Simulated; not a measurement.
# SrCa₂Sc₆O₁₂ — quadrupolar parameters

The cell is a computed structure from the Materials Project (it need not be an observed phase).

```cif
data_structure
_symmetry_space_group_name_H-M 'P 1'
_symmetry_Int_Tables_number 1
_cell_length_a 9.7090
_cell_length_b 9.7090
_cell_length_c 3.1922
_cell_angle_alpha 90.000
_cell_angle_beta 90.000
_cell_angle_gamma 120.000
_cell_volume 260.60
loop_
_atom_site_label
_atom_site_type_symbol
_atom_site_fract_x
_atom_site_fract_y
_atom_site_fract_z
_atom_site_occupancy
Sr1 Sr 0.00000 0.00000 0.50000 1
Ca2 Ca 0.33333 0.66667 0.74903 1
Ca3 Ca 0.66667 0.33333 0.25097 1
Sc4 Sc 0.34839 0.35020 0.75524 1
Sc5 Sc 0.64980 0.99819 0.75524 1
Sc6 Sc 0.00181 0.65162 0.75524 1
Sc7 Sc 0.65162 0.64980 0.24476 1
Sc8 Sc 0.35020 0.00181 0.24476 1
Sc9 Sc 0.99819 0.34839 0.24476 1
O10 O 0.52551 0.12774 0.75006 1
O11 O 0.87226 0.39777 0.75006 1
O12 O 0.60223 0.47449 0.75006 1
O13 O 0.47449 0.87226 0.24995 1
O14 O 0.12774 0.60223 0.24995 1
O15 O 0.39777 0.52551 0.24995 1
O16 O 0.19106 0.89273 0.74645 1
O17 O 0.10727 0.29833 0.74645 1
O18 O 0.70167 0.80895 0.74645 1
O19 O 0.80895 0.10727 0.25355 1
O20 O 0.89273 0.70167 0.25355 1
O21 O 0.29833 0.19106 0.25355 1
```

Sites (sets of like atoms) are named by element and the number of their first atom in this list.

The numbers come from a DFT calculation (r2SCAN, plane waves and PAW, scalar-relativistic, 500 eV cutoff, Γ-centred 3×3×7 k-points, Fermi–Dirac smearing 0.02 eV).

Conventions: |V_zz| ≥ |V_yy| ≥ |V_xx|, η = (V_xx − V_yy)/V_zz, C_Q = eQV_zz/h.

⁸⁷Sr: I = 9/2, Q = 305.0 mb; ⁴³Ca: I = 7/2, Q = -40.80 mb; Sc-45: I = 7/2, Q = -220.0 mb; 17O: I = 5/2, Q = -25.58 mb. Quadrupole moments are those of Pyykkö's year-2017 table.

(1) Give the quadrupolar parameters of the distinct sites.

## Answers

(1) 

```tsv
site	atoms (order as listed)	first shell	V_zz (10²¹ V/m²)	η	C_Q (MHz)
Sr	1	6 O at 2.66 Å	20.4	0.00	151
Ca	2, 3	6 O at 2.38 Å	-3.74	0.00	3.69
Sc	4, 5, 6, 7, 8, 9	6 O at 2.10–2.22 Å	2.53	0.10	-13.5
O10	10, 11, 12, 13, 14, 15	3 Sc at 2.13–2.22 Å, 2 Ca at 2.38 Å	-1.32	0.98	0.814
O16	16, 17, 18, 19, 20, 21	3 Sc at 2.10–2.13 Å; also 1 Sr at 2.66 Å, 1 Ca at 3.12 Å	1.66	0.09	-1.03
```

An axis of threefold or higher order runs through Sr and Ca, so V_zz lies along it and η is zero. At O16 V_zz stands upright on the plane through its three neighbours (within 12°).

Without spin–orbit coupling (the program notes it for Sr) the gradients can shift by some per cent, and by up to a factor of two, as the program warns. Where η is near 1 the sign of V_zz means little.

Hardware: 1 thread of Arm Neoverse V2 (aarch64; 8 cores open to the job, memory cap 2.5 GiB, no GPU), a shared host with a load of 0.6 a core. Wall time 93 s, CPU time 94 s, peak memory 1.3 GiB.
